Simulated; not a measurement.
## How far is PAW off for TaC?

```
Ta C
1.0
     0.00000    2.22700    2.16019
     2.22700    0.00000    2.16019
     2.22700    2.22700    0.00000
Ta C
1 1
Direct
  0.00000 0.00000 0.00000
  0.50000 0.50000 0.50000
```

Atom numbers follow the list: Ta1, C2.

The geometry is COD entry 9008731, unchecked; take it as a test cell. The listed cell was then made from it by scaling, straining or moving an atom.

Spin polarisation is left out, and whether a magnetic state lies lower isn't shown here.

No spin–orbit coupling, which matters for the heavy atoms here.

Levels of theory: DFT, PBEsol, PAW with the program's default frozen-core files, scalar-relativistic; DFT, PBEsol, all-electron LAPW, scalar-relativistic.

For PAW: a Γ-centred 13×13×13 k mesh, Fermi–Dirac smearing of 0.08 eV, cutoff 420 eV, no spin polarisation; the PAW files were made with PBE, and the program remakes their frozen cores for this functional. LAPW targets a basis error of 0.25 meV/atom. The runs share mesh, smearing and spin set-up. Plane-wave (PAW) pressures include the program's estimate of the Pulay term.

Stress and pressure are positive in compression.

PAW results:

```json
{"quantity": "pressure (GPa)", "PAW": "8.23"}
{"quantity": "stress xx (GPa)", "PAW": "0.29"}
{"quantity": "stress zz (GPa)", "PAW": "24.13"}
```

What does all-electron LAPW give for the same quantities?


```tsv
quantity	LAPW
pressure (GPa)	7.96
stress xx (GPa)	0.09
stress zz (GPa)	23.70
```

Run times: of two timed runs behind this (inputs of 2 atoms), the shorter took 3.7 s of wall time and the longer 42 s, on one thread of Intel Xeon Platinum 8488C (Sapphire Rapids). Launch command: `dft run input.yaml --threads 1 --pin off --max-ram 3072MiB --backend cpu --events-out ev --progress --plain --runs-dir out`. The hosts were shared with other jobs. The program was a development build.
